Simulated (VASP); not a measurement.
# Cr (P6_3/mmc) in VASP: a series of runs

Runs on Cr. Level: PBEsol. Tasks: single point.

All numbers are computed with VASP 6.6.1; they aren't measurements. Logs are shortened: lines on timing, memory, paths and dates and some standing lists are left out, and cuts for length are marked.

### 1 The structure

The structure is hexagonal, space group P6_3/mmc (No. 194). Conventional cell: a = 2.714 Å, b = 2.714 Å, c = 4.410 Å, α = 90.00°, β = 90.00°, γ = 120.00°. Cr (site symmetry -6m2) has 12 Cr at 2.71 Å as nearest neighbours.

This isn't the form of Cr at room conditions, which is bcc.

### 2 Single point, PBEsol, collinear spin, ferromagnetic start

INCAR reads:

```
SYSTEM = Cr
ADDGRID = .FALSE.
ALGO = Normal
EDIFF = 1E-6
ENCUT = 400
GGA = PS
ISIF = 2
ISMEAR = 1
ISPIN = 2
LASPH = .TRUE.
LCHARG = .FALSE.
LMAXMIX = 4
LORBIT = 11
LREAL = .FALSE.
LWAVE = .FALSE.
MAGMOM = 3 3
NELM = 100
PREC = Low
SIGMA = 0.1
```

KPOINTS reads:

```
k-points
0
G
  15 15 8
  0 0 0
```

POSCAR reads:

```
Cr
1.0
    2.7140000000      0.0000000000      0.0000000000
   -1.3570000000      2.3503929459      0.0000000000
    0.0000000000      0.0000000000      4.4100000000
Cr
2
Direct
    0.6666666667      0.3333333333      0.7500000000
    0.3333333333      0.6666666667      0.2500000000
```

Potentials or basis: VASP PAW PBE potentials, release 64 (Cr_pv).

Command:

```bash
$ cat potpaw_PBE.64/Cr_pv/POTCAR > POTCAR
$ mpirun -np 1 vasp_std > vasp.out
```

OUTCAR:

```text
SYSTEM = Cr
   EDIFF = 1E-6
   ENCUT = 400
   GGA = PS
   ISIF = 2
   ISMEAR = 1
   ISPIN = 2
   LASPH = .TRUE.
   LORBIT = 11
   LREAL = .FALSE.
   NELM = 100
   PREC = Low

 Found    135 irreducible k-points:

 Following reciprocal coordinates:
            Coordinates               Weight
  0.000000  0.000000  0.000000      1.000000
  0.066667 -0.000000  0.000000      6.000000
  0.133333  0.000000  0.000000      6.000000
  0.200000 -0.000000  0.000000      6.000000
  0.266667  0.000000  0.000000      6.000000
  0.333333  0.000000  0.000000      6.000000
   k-points           NKPTS =    135   k-points in BZ     NKDIM =    135   number of bands    NBANDS=     19
   number of dos      NEDOS =    301   number of ions     NIONS =      2
   total plane-waves  NPLWV =   4704
   dimension x,y,z NGX =    14 NGY =   14 NGZ =   24
   dimension x,y,z NGXF=    16 NGYF=   16 NGZF=   24
   ions per type =               2
   NGX,Y,Z   is equivalent  to a cutoff of   8.58,  8.58,  9.05 a.u.
   NGXF,Y,Z  is equivalent  to a cutoff of   9.80,  9.80,  9.05 a.u.
 SYSTEM =  Cr
   PREC   = low       normal or accurate (medium, high low for compatibility)
   ISTART =      0    job   : 0-new  1-cont  2-samecut
   ICHARG =      2    charge: 1-file 2-atom 10-const
   ISPIN  =      2    spin polarized calculation?
   LNONCOLLINEAR =      F non collinear calculations
   LSORBIT =      F    spin-orbit coupling
   LASPH  =      T    aspherical Exc in radial PAW
   ENCUT  =  400.0 eV  29.40 Ry    5.42 a.u.   4.43  4.43  7.19*2*pi/ulx,y,z
   NELM   =    100;   NELMIN=  2; NELMDL= -5     # of ELM steps
   EDIFF  = 0.1E-05   stopping-criterion for ELM
   LREAL  =      F    real-space projection
   EDIFFG = 0.1E-04   stopping-criterion for IOM
   NSW    =      0    number of steps for IOM
   IBRION =     -1    ionic relax: 0-MD 1-quasi-New 2-CG
   NFREE  =      0    steps in history (QN), initial steepest desc. (CG)
   ISIF   =      2    stress and relaxation
   ISYM   =      2    0-nonsym 1-usesym 2-fastsym
   POTIM  = 0.5000    time-step for ionic-motion
   TEBEG  =    0.0;   TEEND  =   0.0 temperature during run
   PSTRESS=    0.0 pullay stress
   NELECT =      24.0000    total number of electrons
   NUPDOWN=      -1.0000    fix difference up-down
   EMIN   =  10.00;   EMAX   =-10.00  energy-range for DOS
   EFERMI =   0.00;   METHOD = LEGACY
   ISMEAR =     1;   SIGMA  =   0.10  broadening in eV -4-tet -1-fermi 0-gaus
   EFERMI_NEDOS =   21; number of points for ismear=-14 and -15
   IALGO  =     38    algorithm
   IMIX   =      4    mixing-type and parameters
     AMIX     =   0.40;   BMIX     =  1.00
     AMIX_MAG =   1.60;   BMIX_MAG =  1.00
  volume/ion in A,a.u.               =      14.07        94.92
  Fermi-wavevector in a.u.,A,eV,Ry     =   1.552681  2.934142 32.801180  2.410819
  Thomas-Fermi vector in A             =   2.657021
   LORBIT       =     11    0 simple, 1 ext, 2 COOP (PROOUT), +10 PAW based schemes
   GGA     = PS    functional components
   LHFCALC =     F    Hartree Fock is set to
   AEXX    =    0.0000 exact exchange contribution
   IVDW    =     0    specifies the selected vdW correction
   LEPSILON=     F    determine dielectric tensor
   LRPA    =     F    only Hartree local field effects (RPA)
 spin polarized calculation
 Methfessel and Paxton  Order N= 1 SIGMA  =   0.10
  energy-cutoff  :      400.00
  volume of cell :       28.13
 maximum number of plane-waves:       537
   NGX =  9   NGY =  9   NGZ = 15

 number of electron      24.0002087 magnetization       1.8168765

 Free energy of the ion-electron system (eV)
  ---------------------------------------------------
  ext. energy  EPLUGINS =         0.00000000
  ---------------------------------------------------
  free energy    TOTEN  =       -18.90369069 eV

  energy without entropy =      -18.90417404  energy(sigma->0) =      -18.90385180

 E-fermi :   8.1377     XC(G=0): -12.6926

 val. band max:        8.1350091138   @ k =   0.2667   0.2667   0.0000
 cond. band min:       8.1417785871   @ k =   0.4000   0.0667   0.2500
 fundamental gap:      0.0067694733
 Fermi energy:         8.1377153617

 spin component 1

 k-point     1 :       0.0000    0.0000    0.0000
  band No.  band energies     occupation
      1     -35.1757      1.00000
      2     -34.8336      1.00000
      3     -34.8334      1.00000
      4     -34.7664      1.00000
      5     -34.7663      1.00000
      6     -34.6856      1.00000
[... 11 lines left out ...]
     18       9.5181     -0.00000
     19      14.9601      0.00000

 k-point     2 :       0.0667   -0.0000    0.0000
  band No.  band energies     occupation
      1     -35.1686      1.00000
      2     -34.8487      1.00000
      3     -34.8384      1.00000
      4     -34.7825      1.00000
      5     -34.7688      1.00000
      6     -34.6882      1.00000
[... 11 lines left out ...]
     18      10.1512      0.00000
     19      14.9605      0.00000

 k-point     3 :       0.1333    0.0000    0.0000
  band No.  band energies     occupation
      1     -35.1480      1.00000
      2     -34.8923      1.00000
      3     -34.8520      1.00000
      4     -34.8279      1.00000
      5     -34.7759      1.00000
      6     -34.6963      1.00000
[... 11 lines left out ...]
     18      11.2018      0.00000
     19      14.9618      0.00000

 k-point     4 :       0.2000   -0.0000    0.0000
  band No.  band energies     occupation
      1     -35.1162      1.00000
      2     -34.9581      1.00000
      3     -34.8929      1.00000
      4     -34.8721      1.00000
      5     -34.7870      1.00000
      6     -34.7096      1.00000
[... 11 lines left out ...]
     18      12.3746      0.00000
     19      14.9646      0.00000

 k-point     5 :       0.2667    0.0000    0.0000
  band No.  band energies     occupation
      1     -35.0760      1.00000
      2     -35.0336      1.00000
      3     -34.9666      1.00000
      4     -34.8938      1.00000
      5     -34.8000      1.00000
      6     -34.7285      1.00000
[... 11 lines left out ...]
     18      13.6268      0.00000
     19      14.9738      0.00000

 k-point     6 :       0.3333    0.0000    0.0000
  band No.  band energies     occupation
      1     -35.1067      1.00000
      2     -35.0356      1.00000
      3     -35.0322      1.00000
      4     -34.9146      1.00000
      5     -34.8127      1.00000
      6     -34.7525      1.00000
[... 11 lines left out ...]
     18      14.9273      0.00000
     19      14.9911      0.00000

 [... further k-points ...]

 spin component 2

 k-point     1 :       0.0000    0.0000    0.0000
  band No.  band energies     occupation
      1     -34.4038      1.00000
      2     -33.9709      1.00000
      3     -33.9708      1.00000
      4     -33.9034      1.00000
      5     -33.9026      1.00000
      6     -33.9025      1.00000
[... 11 lines left out ...]
     18      10.3684      0.00000
     19      15.9458      0.00000

 k-point     2 :       0.0667   -0.0000    0.0000
  band No.  band energies     occupation
      1     -34.3965      1.00000
      2     -33.9864      1.00000
      3     -33.9759      1.00000
      4     -33.9191      1.00000
      5     -33.9061      1.00000
      6     -33.9051      1.00000
[... 11 lines left out ...]
     18      10.8750      0.00000
     19      15.9456      0.00000

 k-point     3 :       0.1333    0.0000    0.0000
  band No.  band energies     occupation
      1     -34.3754      1.00000
      2     -34.0311      1.00000
      3     -33.9898      1.00000
      4     -33.9656      1.00000
      5     -33.9143      1.00000
      6     -33.9123      1.00000
[... 11 lines left out ...]
     18      11.8498      0.00000
     19      15.9499      0.00000

 k-point     4 :       0.2000   -0.0000    0.0000
  band No.  band energies     occupation
      1     -34.3429      1.00000
      2     -34.0985      1.00000
      3     -34.0321      1.00000
      4     -34.0103      1.00000
      5     -33.9278      1.00000
      6     -33.9235      1.00000
[... 11 lines left out ...]
     18      12.9810      0.00000
     19      15.9717      0.00000

 k-point     5 :       0.2667    0.0000    0.0000
  band No.  band energies     occupation
      1     -34.3018      1.00000
      2     -34.1759      1.00000
      3     -34.1074      1.00000
      4     -34.0325      1.00000
      5     -33.9471      1.00000
      6     -33.9368      1.00000
[... 11 lines left out ...]
     18      14.2013      0.00000
     19      16.0118      0.00000

 k-point     6 :       0.3333    0.0000    0.0000
  band No.  band energies     occupation
      1     -34.2570      1.00000
      2     -34.2508      1.00000
      3     -34.1780      1.00000
      4     -34.0537      1.00000
      5     -33.9716      1.00000
      6     -33.9497      1.00000
[... 11 lines left out ...]
     18      15.4724      0.00000
     19      15.9054      0.00000

 [... further k-points ...]

------------------------ aborting loop because EDIFF is reached ----------------------------------------

  FORCE on cell =-STRESS in cart. coord.  units (eV):
  Direction    XX          YY          ZZ          XY          YZ          ZX
  --------------------------------------------------------------------------------------
  -------------------------------------------------------------------------------------
  Total       -6.0668785     -6.0668785     -5.2564825      0.0000000      0.0000000      0.0000000
  in kB     -345.5309667   -345.5309667   -299.3759422      0.0000000      0.0000000      0.0000000
  external PRESSURE =    -330.1459585 kB  Pullay stress =       0.0000000 kB

 VOLUME and BASIS-vectors are now :
 -----------------------------------------------------------------------------
  energy-cutoff  :      400.00
  volume of cell :       28.13
      direct lattice vectors                 reciprocal lattice vectors
     2.714000000  0.000000000  0.000000000     0.368459838  0.212730387  0.000000000
    -1.357000000  2.350392946  0.000000000     0.000000000  0.425460773  0.000000000
     0.000000000  0.000000000  4.410000000     0.000000000  0.000000000  0.226757370

 POSITION                                       TOTAL-FORCE (eV/Angst)
 -----------------------------------------------------------------------------------
      1.35700      0.78346      3.30750        -0.000000     -0.000000      0.000000
     -0.00000      1.56693      1.10250         0.000000      0.000000      0.000000
 -----------------------------------------------------------------------------------
    total drift:                               -0.000000      0.000000     -0.000000

  FREE ENERGIE OF THE ION-ELECTRON SYSTEM (eV)
  ---------------------------------------------------
  free  energy   TOTEN  =       -18.9036906875 eV

  energy  without entropy=      -18.9041740356  energy(sigma->0) =      -18.90385180

 total charge

# of ion       s       p       d       tot
------------------------------------------
    1        0.376   6.283   4.053  10.712
    2        0.376   6.283   4.053  10.712
--------------------------------------------------
tot          0.751  12.566   8.107  21.424

 magnetization (x)

# of ion       s       p       d       tot
------------------------------------------
    1        0.001   0.024   0.815   0.840
    2        0.001   0.024   0.815   0.840
--------------------------------------------------
tot          0.002   0.048   1.629   1.679
```

It took 42 s on 1 thread of Intel Xeon Platinum 8488C (Sapphire Rapids), shared host; peak memory 0.16 GiB.

The run converged, but some of its settings lie outside the range that counts as converged, so its numbers aren't taken as properties of the crystal.

What came out:

- Free energy: -18.9037 eV
- Pressure: -33.0 GPa
- Band gap on the k mesh: none (metal or under the smearing width)
- Net moment: 1.82 μB per cell
- Site moments: Cr +0.84 μB
- Valence electrons inside the program's atomic spheres: Cr 10.71

Caveat: the pressure on the cell as given is tens of GPa; the PAW data sets were made with another functional, which shifts forces and pressure a little.

(Part 1 of 2 ends here.)
